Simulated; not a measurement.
Runs of the program on GaSe. It takes space group R3m (No. 160, trigonal). The conventional cell has a = 3.774 Å, b = 3.774 Å, c = 26.114 Å, α = 90.00°, β = 90.00°, γ = 120.00°. Around Se (site symmetry 3m) lie 3 Ga at 2.47 Å. Se (site symmetry 3m) is surrounded by 3 Ga at 2.47 Å. Around Ga (site symmetry 3m) lie 1 Ga at 2.44 Å and 3 Se at 2.47 Å. Ga (site symmetry 3m) has 1 Ga at 2.44 Å and 3 Se at 2.47 Å as nearest neighbours. Measurements of this composition are mostly on another form, of space group No. 187.

```csv
task,level,spin,cell,k mesh,cutoff (eV),points for each segment of the path,gap on the mesh (eV),pressure (GPa),largest force (eV/Å)
band structure,LDA,"SOC, no magnetisation",as given,6 × 6 × 6,420,14,(c),-2.2,(a)
band structure,r2SCAN,"SOC, no magnetisation",as given,6 × 6 × 6,500,14,1.80,-0.1,0.05
relaxation of cell and atoms,PBEsol,off,relaxed,8 × 8 × 8,420,-,1.02,0.0,-
band structure,PBEsol,off,as given,8 × 8 × 8,420,14,1.26,(b),0.05
```

Alike in all rows: potentials or basis built-in PAW; smearing fermi-dirac 0.05 eV.

Question: Estimate the missing entries.

Answer: (a) 0.14; (b) -0.5; (c) 1.08.

Caveats: the PAW data sets come from PBE, with cores solved anew for the run's functional, which leaves a small shift of forces and pressure; the plane-wave basis is chosen anew once the cell has moved, so the energies of steps on either side of that aren't comparable (some runs).

A k mesh can miss the band edges, and rows without SOC leave out spin-orbit coupling on Ga, Se.

Runs at the PBE level aren't shown here.

Wall-clock times with 4 atoms in the input: PBEsol band structure, 32 s; PBEsol cell relaxation, 2.1 min; LDA band structure with spin-orbit coupling, 3 min; r2SCAN band structure with spin-orbit coupling, 5.1 min. They ran on one thread of Intel Xeon at 2.3 GHz. The times give a sense of scale, and aren't a controlled comparison. The hosts were shared, and the program was a development build.
